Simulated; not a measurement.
GaAs: short molecular dynamics at 900 K

All numbers below come from an electronic-structure code, DFT PBE, scalar-relativistic, plane waves, PAW. The runs took a 420 eV cutoff, a shifted (0.5, 0.5, 0.5 steps) 2×2×2 mesh and Fermi–Dirac smearing (0.078 eV). The mesh is coarse. No spin polarisation.

24 atoms, starting at 1.02 times the perfect crystal's volume (space group Imm2, not the usual structure); Langevin thermostat at 900 K (friction 0.02 fs⁻¹), fixed cell; 90 steps of 3 fs. The run is short and not equilibrated. The crystal has no gap, and so coarse a mesh can leave errors of tens of meV/atom and of a GPa or more.

First frame:

```xyz
24
Lattice="-5.1941 -5.1916 -2.9197 -5.1941 5.1916 -2.9197 0.0000 0.0000 -8.7590" Properties=species:S:1:pos:R:3 pbc="T T T"
Ga   -5.1142    2.6208   -8.4118
Ga   -2.5890    0.2211   -6.4870
Ga   -5.3132    2.7091   -5.2841
Ga   -7.7049    0.0152   -9.8202
Ga   -2.4537    0.0597   -3.7770
Ga   -5.0870   -2.6071   -8.3206
Ga   -5.4053    2.6370  -11.1126
Ga   -7.6129    0.0360   -6.7286
Ga   -2.8156    0.1837   -9.5669
Ga   -5.1040   -2.5143   -5.0969
Ga   -7.8848    0.0736  -12.5332
Ga   -5.0807   -2.7163  -11.0702
As   -2.5386    2.5023   -7.5089
As  -10.3368   -0.0170  -11.9852
As   -7.7535   -2.5438   -7.4701
As   -5.3213    0.1323   -8.9107
As  -10.2905    0.0194   -8.9253
As   -2.6019   -2.2076   -7.3012
As   -7.6676   -2.4972   -4.6182
As   -5.1356    0.2231   -5.9669
As  -10.2167    0.0849   -6.3233
As   -7.6105    2.7710   -7.4652
As   -5.0616   -0.1028   -3.0004
As   -2.6085   -2.4558   -1.4713
```

```yaml
Mean_temperature_over_the_second_half: 800 K
Mean_pressure_over_the_second_half_kinetic_part_included: 2.8 GPa
Mean_potential_energy_above_the_perfect_crystal_relaxed_at_volume_ratio_1;_besides_heat_the_difference_comes_from_the_volume_2_%_larger;_the_free_energy_holds_the_electrons'_entropy: 92 meV/atom
Mean-square_drift_of_As_from_first_to_last_step_mean_shift_of_all_atoms_removed: 0.15 Å²
Mean-square_drift_of_Ga_from_first_to_last_step_mean_shift_of_all_atoms_removed: 0.30 Å²
```

Pair distribution functions g(r), second half of the run, up to half the cell's height:

| r (Å) | As-As | As-Ga | Ga-Ga |
| --- | --- | --- | --- |
| 2.15 | 0.0 | 0.0 | 0.0 |
| 2.25 | 0.0 | 0.1 | 0.0 |
| 2.35 | 0.2 | 0.3 | 0.0 |
| 2.45 | 0.3 | 1.3 | 0.1 |
| 2.55 | 0.9 | 3.4 | 0.2 |
| 2.65 | 0.9 | 4.3 | 0.7 |
| 2.75 | 1.2 | 2.9 | 1.2 |
| 2.85 | 0.2 | 3.3 | 1.2 |
| 2.95 | 0.6 | 1.9 | 1.1 |
| 3.05 | 1.1 | 1.8 | 1.3 |
| 3.15 | 0.9 | 2.1 | 0.9 |
| 3.25 | 0.7 | 0.8 | 0.7 |
| 3.35 | 0.2 | 1.1 | 0.3 |
| 3.45 | 0.2 | 1.1 | 0.9 |
| 3.55 | 0.8 | 1.1 | 1.6 |

Along the run (potential energy from its first value; pressure with the kinetic part):

| t (fs) | T (K) | ΔE_pot (meV/atom) | P (GPa) |
| --- | --- | --- | --- |
| 0.0 | 862 | 0.0 | 0.4 |
| 9.0 | 747 | 3.5 | 0.4 |
| 18.0 | 860 | 11.8 | 0.8 |
| 27.0 | 1058 | 24.7 | 1.3 |
| 36.0 | 841 | 36.3 | 1.6 |
| 45.0 | 699 | 41.8 | 1.7 |
| 54.0 | 798 | 41.5 | 1.9 |
| 63.0 | 701 | 40.7 | 1.8 |
| 72.0 | 722 | 39.8 | 1.7 |
| 81.0 | 752 | 42.7 | 1.7 |
| 90.0 | 894 | 49.0 | 2.0 |
| 99.0 | 704 | 55.8 | 2.0 |
| 108.0 | 675 | 59.4 | 2.1 |
| 117.0 | 889 | 54.3 | 2.2 |
| 126.0 | 907 | 48.7 | 2.1 |
| 135.0 | 863 | 42.8 | 1.9 |
| 144.0 | 1177 | 42.8 | 2.2 |
| 153.0 | 948 | 46.5 | 2.1 |
| 162.0 | 792 | 53.1 | 2.1 |
| 171.0 | 702 | 60.1 | 2.2 |
| 180.0 | 664 | 65.6 | 2.3 |
| 189.0 | 695 | 64.6 | 2.3 |
| 198.0 | 771 | 62.5 | 2.4 |
| 207.0 | 761 | 62.2 | 2.6 |
| 216.0 | 972 | 65.7 | 3.1 |
| 225.0 | 821 | 67.1 | 3.3 |
| 234.0 | 762 | 67.0 | 3.4 |
| 243.0 | 715 | 69.9 | 3.5 |
| 252.0 | 617 | 73.8 | 3.5 |
| 261.0 | 714 | 76.1 | 3.7 |
| 270.0 | 952 | 71.8 | 3.7 |

Cost: 1 run of about 70 core-minutes (earlier runs that led there not counted), on Intel Xeon Processor @ 2.70GHz (shared hosts).